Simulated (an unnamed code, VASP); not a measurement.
## Two plane-wave programs on HF

File INCAR:

```
SYSTEM = HF
PREC = Accurate ; ENCUT = 520
EDIFF = 1E-6 ; ISMEAR = 0
SIGMA = 0.02 ; LREAL = .FALSE.
LASPH = .TRUE. ; NELM = 100
ALGO = Normal ; ISIF = 2
LWAVE = .FALSE. ; LCHARG = .FALSE.
GGA = PE ; NBANDS = 11
```

Contents of KPOINTS:

```
regular mesh
0
G
  12 12 12
  0 0 0
```

File POSCAR:

```
HF
1.0
    0.0000000000      2.1029396786      2.1029396786
    2.1029396786      0.0000000000      2.1029396786
    2.1029396786      2.1029396786      0.0000000000
H F
1 1
Direct
    0.0000000000      0.0000000000      0.0000000000
    0.5000000000      0.5000000000      0.5000000000
```

Input for the unnamed code:

```yaml
crystal:
  lattice:
    - [0.0, 2.1029396786, 2.1029396786]
    - [2.1029396786, 0.0, 2.1029396786]
    - [2.1029396786, 2.1029396786, 0.0]
  atoms:
    - { symbol: H, position: [0.0, 0.0, 0.0] }
    - { symbol: F, position: [0.5, 0.5, 0.5] }
basis:
  ecutwfc: 420
kpoints:
  mp_grid: { grid: [12, 12, 12] }
hamiltonian:
  xc: pbe
scf:
  occupations: { method: gaussian, width: 0.02 }
output:
  forces: true
  stress: true
  eigenvalues: true
```

Alike in both runs: task single point; functional PBE; k mesh 12 × 12 × 12; occupations gaussian, width 0.02 eV; no spin polarisation.

|  | VASP | unnamed code |
| --- | --- | --- |
| version | VASP 6.6.1 | unnamed code |
| potentials or method | VASP PAW PBE potentials, release 64 (H, F) | scalar-relativistic, plane waves, PAW |
| plane-wave cutoff (eV) | 520 | 420 |
| valence electrons in the cell | 8 | 8 |

The unnamed code gave:

```
gap on the k mesh at the Fermi level (eV) : 0.75
least direct gap on the mesh (eV)         : 0.75
pressure (GPa)                            : -23.3
```

Task: Estimate VASP's values.

Result: gap on the k mesh at the Fermi level (eV): 0.74; least direct gap on the mesh (eV): 0.74; pressure (GPa): -23.7.

The functional is the same, so the differences come from potentials, cutoffs and numerics.

Caveats: so large a pressure means that the cell lies far from this level's equilibrium, or that cutoff or potentials fall short (VASP).

How long it took:

|  | unnamed code | VASP |
| --- | --- | --- |
| wall time | 1.8 s | not given |
| run on | 1 thread | 1 core |
| processor | not recorded | Intel Xeon 6975P-C (Granite Rapids) |
| launch command | `dft run input.yaml --threads 1 --pin off --max-ram 1331MiB --backend cpu --events-out ev --progress --plain --runs-dir out` | `mpirun -np 1 vasp_std > vasp.out` |

Each run was timed once on a host shared with other jobs, which can slow it. A run may also have computed things that aren't shown. The unnamed code was a development build. These times show the scale of the cost.
